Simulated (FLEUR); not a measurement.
Input of a FLEUR MaX-R8.1 (later development tree) run:

The input inp.xml:

```xml
<?xml version="1.0" encoding="UTF-8" standalone="no"?>
<fleurInput fleurInputVersion="0.39">
   <comment>
      NbRh                                                                                                
   </comment>
   <calculationSetup>
      <cutoffs Kmax="4.1" Gmax="12.7" GmaxXC="12.7" numbands="0"/>
      <scfLoop itmax="80" minDistance="0.0001" maxIterBroyd="30" imix="Anderson" alpha="0.05" precondParam="0.0" spinf="2.0" sdNocoIR="T"/>
      <coreElectrons ctail="F" frcor="F" kcrel="0" coretail_lmax="0"/>
      <xcFunctional name="LibXC" relativisticCorrections="F">
         <LibXCName exchange="mgga_x_r2scan" correlation="mgga_c_r2scan"/>
         <AuxGGA exchange="117" correlation="130"/>
      </xcFunctional>
      <magnetism jspins="1"/>
      <soc l_soc="F" theta="0.0" phi="0.0" spav="F"/>
      <expertModes spex="0" secvar="F"/>
      <geometryOptimization l_f="F" forcealpha="1.0" forcemix="BFGS" epsdisp="0.00001" epsforce="0.00001"/>
      <ldaU l_linMix="F" mixParam="0.05" spinf="1.0"/>
   </calculationSetup>
   <cell>
      <bzIntegration valenceElectrons="30.0" mode="hist" fermiSmearingEnergy="0.00183747">
         <kPointListSelection listName="default-1"/>
         <!-- k-points included here -->
         <xi:include xmlns:xi="http://www.w3.org/2001/XInclude" href="kpts.xml"> </xi:include>
      </bzIntegration>
      <!-- symmetry operations included here -->
      <xi:include xmlns:xi="http://www.w3.org/2001/XInclude" href="sym.xml"> </xi:include>
      <bulkLattice scale="1.0">
         <bravaisMatrix>
            <row-1>    5.3706016461132000     0.0000000000000000     0.0000000000000000</row-1>
            <row-2>    0.0000000000000000     5.3706016461132000     0.0000000000000000</row-2>
            <row-3>    0.0000000000000000     0.0000000000000000     7.1979668086014001</row-3>
         </bravaisMatrix>
      </bulkLattice>
   </cell>
   <atomSpecies>
      <species name="Rhodium (Rh)" element="Rh" atomicNumber="45">
         <mtSphere radius="2.4" gridPoints="801" logIncrement="0.016"/>
         <atomicCutoffs lmax="10" lnonsphr="10"/>
         <electronConfig flipSpins="F">
            <coreConfig>(1s1/2) (2s1/2) (2p1/2) (2p3/2) (3s1/2) (3p1/2) (3p3/2) (3d3/2) (3d5/2)</coreConfig>
            <valenceConfig>(4s1/2) (4p1/2) (4p3/2) (5s1/2) (4d3/2) (4d5/2)</valenceConfig>
            <stateOccupation state="(5s1/2)" spinUp="0.500000" spinDown="0.500000"/>
            <stateOccupation state="(4d3/2)" spinUp="1.600000" spinDown="1.600000"/>
            <stateOccupation state="(4d5/2)" spinUp="2.400000" spinDown="2.400000"/>
         </electronConfig>
         <energyParameters s="5" p="5" d="4" f="4"/>
         <lo type="SCLO" l="0" n="4" eDeriv="0"/>
         <lo type="SCLO" l="1" n="4" eDeriv="0"/>
         <lo type="SCLO" l="1" n="4" eDeriv="1"/>
         <lo type="SCLO" l="2" n="4" eDeriv="2"/>
         <lo type="SCLO" l="3" n="4" eDeriv="2"/>
      </species>
      <species name="Niobium (Nb)" element="Nb" atomicNumber="41">
         <mtSphere radius="2.4" gridPoints="801" logIncrement="0.016"/>
         <atomicCutoffs lmax="10" lnonsphr="10"/>
         <electronConfig flipSpins="F">
            <coreConfig>(1s1/2) (2s1/2) (2p1/2) (2p3/2) (3s1/2) (3p1/2) (3p3/2) (3d3/2) (3d5/2)</coreConfig>
            <valenceConfig>(4s1/2) (4p1/2) (4p3/2) (5s1/2) (4d3/2) (4d5/2)</valenceConfig>
            <stateOccupation state="(5s1/2)" spinUp="0.500000" spinDown="0.500000"/>
            <stateOccupation state="(4d3/2)" spinUp="0.800000" spinDown="0.800000"/>
            <stateOccupation state="(4d5/2)" spinUp="1.200000" spinDown="1.200000"/>
         </electronConfig>
         <energyParameters s="5" p="5" d="4" f="4"/>
         <lo type="SCLO" l="0" n="4" eDeriv="0"/>
         <lo type="SCLO" l="1" n="4" eDeriv="0"/>
         <lo type="SCLO" l="1" n="4" eDeriv="1"/>
         <lo type="SCLO" l="2" n="4" eDeriv="2"/>
         <lo type="SCLO" l="3" n="4" eDeriv="2"/>
      </species>
   </atomSpecies>
   <atomGroups>
      <atomGroup species="Rhodium (Rh)">
         <relPos label="                   1">1.000/2.000 1.000/2.000 1.000/2.000</relPos>
         <force calculate="T" relaxXYZ="TTT"/>
      </atomGroup>
      <atomGroup species="Niobium (Nb)">
         <relPos label="                   2">.0000000000 .0000000000 .0000000000</relPos>
         <force calculate="T" relaxXYZ="TTT"/>
      </atomGroup>
   </atomGroups>
   <output dos="F" band="F" slice="F">
      <checks vchk="F" cdinf="F"/>
      <bandDOS minEnergy="-.5*Htr" maxEnergy="0.5*Htr" sigma="0.015" storeEVData="T"/>
      <vacuumDOS vacdos="F" integ="F" star="F" nstars="0" locx1="0.0" locy1="0.0" locx2="0.0" locy2="0.0" nstm="0" tworkf="0.0"/>
      <unfoldingBand unfoldBand="F" supercellX="1" supercellY="1" supercellZ="1"/>
      <plotting iplot="0" polar="F">
         <plot TwoD="T" vec1="  1.0  0.0  0.0" vec2="  0.0  1.0  0.0" vec3="  0.0  0.0  1.0" zero="  0.0  0.0  0.0" file="plot"/>
      </plotting>
      <chargeDensitySlicing numkpt="0" minEigenval="0.0" maxEigenval="0.0" nnne="0" pallst="F"/>
      <specialOutput eonly="F"/>
      <moessbauerParams electricFieldGradient="T" isomerShift="T" coreHyperfine="T" valenceHyperfine="T"/>
      <magneticCircularDichroism mcd="F" energyLo="-10.0" energyUp="0.0"/>
   </output>
  <!-- We include the file relax.xml here to enable relaxations (see documentation) -->
  <xi:include xmlns:xi="http://www.w3.org/2001/XInclude" href="relax.xml"> <xi:fallback/> </xi:include>
</fleurInput>
```

Contents of crystal.txt:

```
NbRh
&input cartesian=F /
2.8420000000  0.0000000000  0.0000000000
0.0000000000  2.8420000000  0.0000000000
0.0000000000  0.0000000000  3.8090000000
1.8897261246
1.0 1.0 1.0

2
45 0.5000000000  0.5000000000  0.5000000000
41 0.0000000000  0.0000000000  0.0000000000

&kpt div1=9 div2=9 div3=7 gamma=T /
```

The input inp.xml (bands):

```
<?xml version="1.0" encoding="UTF-8" standalone="no"?>
<fleurInput fleurInputVersion="0.39">
   <comment>
      NbRh                                                                                                
   </comment>
   <calculationSetup>
      <cutoffs Kmax="4.1" Gmax="12.7" GmaxXC="12.7" numbands="0"/>
      <scfLoop itmax="80" minDistance="0.0001" maxIterBroyd="30" imix="Anderson" alpha="0.05" precondParam="0.0" spinf="2.0" sdNocoIR="T"/>
      <coreElectrons ctail="F" frcor="F" kcrel="0" coretail_lmax="0"/>
      <xcFunctional name="LibXC" relativisticCorrections="F">
         <LibXCName exchange="mgga_x_r2scan" correlation="mgga_c_r2scan"/>
         <AuxGGA exchange="117" correlation="130"/>
      </xcFunctional>
      <magnetism jspins="1"/>
      <soc l_soc="F" theta="0.0" phi="0.0" spav="F"/>
      <expertModes spex="0" secvar="F"/>
      <geometryOptimization l_f="F" forcealpha="1.0" forcemix="BFGS" epsdisp="0.00001" epsforce="0.00001"/>
      <ldaU l_linMix="F" mixParam="0.05" spinf="1.0"/>
   </calculationSetup>
   <cell>
      <bzIntegration valenceElectrons="30.0" mode="hist" fermiSmearingEnergy="0.00183747">
         <kPointListSelection listName="path-1"/>
         <!-- k-points included here -->
         <xi:include xmlns:xi="http://www.w3.org/2001/XInclude" href="kpts.xml"> </xi:include>
      </bzIntegration>
      <!-- symmetry operations included here -->
      <xi:include xmlns:xi="http://www.w3.org/2001/XInclude" href="sym.xml"> </xi:include>
      <bulkLattice scale="1.0">
         <bravaisMatrix>
            <row-1>    5.3706016461132000     0.0000000000000000     0.0000000000000000</row-1>
            <row-2>    0.0000000000000000     5.3706016461132000     0.0000000000000000</row-2>
            <row-3>    0.0000000000000000     0.0000000000000000     7.1979668086014001</row-3>
         </bravaisMatrix>
      </bulkLattice>
   </cell>
   <atomSpecies>
      <species name="Rhodium (Rh)" element="Rh" atomicNumber="45">
         <mtSphere radius="2.4" gridPoints="801" logIncrement="0.016"/>
         <atomicCutoffs lmax="10" lnonsphr="10"/>
         <electronConfig flipSpins="F">
            <coreConfig>(1s1/2) (2s1/2) (2p1/2) (2p3/2) (3s1/2) (3p1/2) (3p3/2) (3d3/2) (3d5/2)</coreConfig>
            <valenceConfig>(4s1/2) (4p1/2) (4p3/2) (5s1/2) (4d3/2) (4d5/2)</valenceConfig>
            <stateOccupation state="(5s1/2)" spinUp="0.500000" spinDown="0.500000"/>
            <stateOccupation state="(4d3/2)" spinUp="1.600000" spinDown="1.600000"/>
            <stateOccupation state="(4d5/2)" spinUp="2.400000" spinDown="2.400000"/>
         </electronConfig>
         <energyParameters s="5" p="5" d="4" f="4"/>
         <lo type="SCLO" l="0" n="4" eDeriv="0"/>
         <lo type="SCLO" l="1" n="4" eDeriv="0"/>
         <lo type="SCLO" l="1" n="4" eDeriv="1"/>
         <lo type="SCLO" l="2" n="4" eDeriv="2"/>
         <lo type="SCLO" l="3" n="4" eDeriv="2"/>
      </species>
      <species name="Niobium (Nb)" element="Nb" atomicNumber="41">
         <mtSphere radius="2.4" gridPoints="801" logIncrement="0.016"/>
         <atomicCutoffs lmax="10" lnonsphr="10"/>
         <electronConfig flipSpins="F">
            <coreConfig>(1s1/2) (2s1/2) (2p1/2) (2p3/2) (3s1/2) (3p1/2) (3p3/2) (3d3/2) (3d5/2)</coreConfig>
            <valenceConfig>(4s1/2) (4p1/2) (4p3/2) (5s1/2) (4d3/2) (4d5/2)</valenceConfig>
            <stateOccupation state="(5s1/2)" spinUp="0.500000" spinDown="0.500000"/>
            <stateOccupation state="(4d3/2)" spinUp="0.800000" spinDown="0.800000"/>
            <stateOccupation state="(4d5/2)" spinUp="1.200000" spinDown="1.200000"/>
         </electronConfig>
         <energyParameters s="5" p="5" d="4" f="4"/>
         <lo type="SCLO" l="0" n="4" eDeriv="0"/>
         <lo type="SCLO" l="1" n="4" eDeriv="0"/>
         <lo type="SCLO" l="1" n="4" eDeriv="1"/>
         <lo type="SCLO" l="2" n="4" eDeriv="2"/>
         <lo type="SCLO" l="3" n="4" eDeriv="2"/>
      </species>
   </atomSpecies>
   <atomGroups>
      <atomGroup species="Rhodium (Rh)">
         <relPos label="                   1">1.000/2.000 1.000/2.000 1.000/2.000</relPos>
         <force calculate="T" relaxXYZ="TTT"/>
      </atomGroup>
      <atomGroup species="Niobium (Nb)">
         <relPos label="                   2">.0000000000 .0000000000 .0000000000</relPos>
         <force calculate="T" relaxXYZ="TTT"/>
      </atomGroup>
   </atomGroups>
   <output dos="F" band="T" slice="F">
      <checks vchk="F" cdinf="F"/>
      <bandDOS minEnergy="-.5*Htr" maxEnergy="0.5*Htr" sigma="0.015" storeEVData="T"/>
      <vacuumDOS vacdos="F" integ="F" star="F" nstars="0" locx1="0.0" locy1="0.0" locx2="0.0" locy2="0.0" nstm="0" tworkf="0.0"/>
      <unfoldingBand unfoldBand="F" supercellX="1" supercellY="1" supercellZ="1"/>
      <plotting iplot="0" polar="F">
         <plot TwoD="T" vec1="  1.0  0.0  0.0" vec2="  0.0  1.0  0.0" vec3="  0.0  0.0  1.0" zero="  0.0  0.0  0.0" file="plot"/>
      </plotting>
      <chargeDensitySlicing numkpt="0" minEigenval="0.0" maxEigenval="0.0" nnne="0" pallst="F"/>
      <specialOutput eonly="F"/>
      <moessbauerParams electricFieldGradient="T" isomerShift="T" coreHyperfine="T" valenceHyperfine="T"/>
      <magneticCircularDichroism mcd="F" energyLo="-10.0" energyUp="0.0"/>
   </output>
  <!-- We include the file relax.xml here to enable relaxations (see documentation) -->
  <xi:include xmlns:xi="http://www.w3.org/2001/XInclude" href="relax.xml"> <xi:fallback/> </xi:include>
</fleurInput>
```

Potentials or basis: all-electron, FLAPW.

The run is started by

```bash
$ inpgen -f crystal.txt -profile fastHighL
$ # inp.xml edited to the form shown
$ fleur_MPI
$ fleur_MPI   # second run, on inp.xml (bands)
```

(1) What does it give for the band gap along the path?

## Answers

(1) none (metal or under the smearing width).

Caveat: the meta-GGA is that of a development version, with a GGA for the radial functions and cores and without core tails.

Timing: the r2SCAN band structure behind this (2 atoms in its input) took 57 s of wall time on one thread of Arm Neoverse V2. Launch command: `inpgen -f crystal.txt -profile fastHighL; fleur_MPI; fleur_MPI (bands)`. The host was shared with other jobs.
